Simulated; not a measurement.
Sr2Mg under changes of volume

One of the cells (43.442 Å³/atom); the others are scaled copies at fixed shape and fractional positions:

```
Sr Mg
1.0
     6.19085    0.00000    0.00000
     0.00000    2.08360   10.10338
     0.00000   -2.08360   10.10338
Sr Mg
4 2
Direct
  0.50000 0.44649 0.44649
  0.00000 0.66456 0.66456
  0.00000 0.32714 0.32714
  0.00000 0.00387 0.00387
  0.50000 0.77735 0.77735
  0.50000 0.11392 0.11392
```

The cell comes from a database or a generator and needn't be the stable form of this composition.

| Quantity | Value |
| --- | --- |
| Program | unnamed code |
| Functional | PBE |
| Potentials or basis | built-in PAW |
| Cutoff | 420 eV (not typed: the program's choice for these potentials) |
| k mesh | 5 × 7 × 7 |
| Occupations | fermi-dirac, width 0.05 eV |
| Spin | no spin polarisation |

| volume (Å³/atom) | energy over the lowest point (meV/atom) | pressure (GPa) | largest force (eV/Å) |
| --- | --- | --- | --- |
| 40.836 | ? | ? | ? |
| 41.704 | 3.13 | 0.6 | 0.101 |
| 42.573 | 0.75 | 0.3 | 0.087 |
| 43.442 | 0.00 | 0.0 | 0.074 |
| 44.311 | 0.75 | -0.3 | 0.062 |
| 45.180 | 2.87 | -0.5 | 0.057 |
| 46.049 | 6.24 | -0.7 | 0.059 |

Problem. What does the run at 40.836 Å³/atom give?

Solution. Energy over the lowest point 7.31 meV/atom; pressure 1.0 GPa; largest force 0.115 eV/Å.

Worked out: A Birch-Murnaghan fit of order 3 (a polynomial in V^(-2/3)) to the other rows has its minimum at 43.43 Å³/atom with B0 = V·E''(V) = 13.8 GPa and B' = 3.4 at fixed shape and positions, which overstates the stiffness. It gives 7.29 meV/atom at 40.836 Å³/atom, against the run's 7.31, and -dE/dV = 0.9 GPa, against 1.0.

Energies are extrapolated to zero smearing.

Cost: 7 timed runs behind this (PBE single point; inputs of 6 atoms) needed 28 to 45 s of wall time each (median 31 s), on 2 threads of Intel Xeon at 2.5 GHz (Skylake/Cascade Lake). Launch command: `dft run input.yaml --threads 2 --pin off --max-ram 5120MiB --backend cpu --events-out ev --progress --plain --runs-dir out`. The hosts were shared, and the program was a development build.
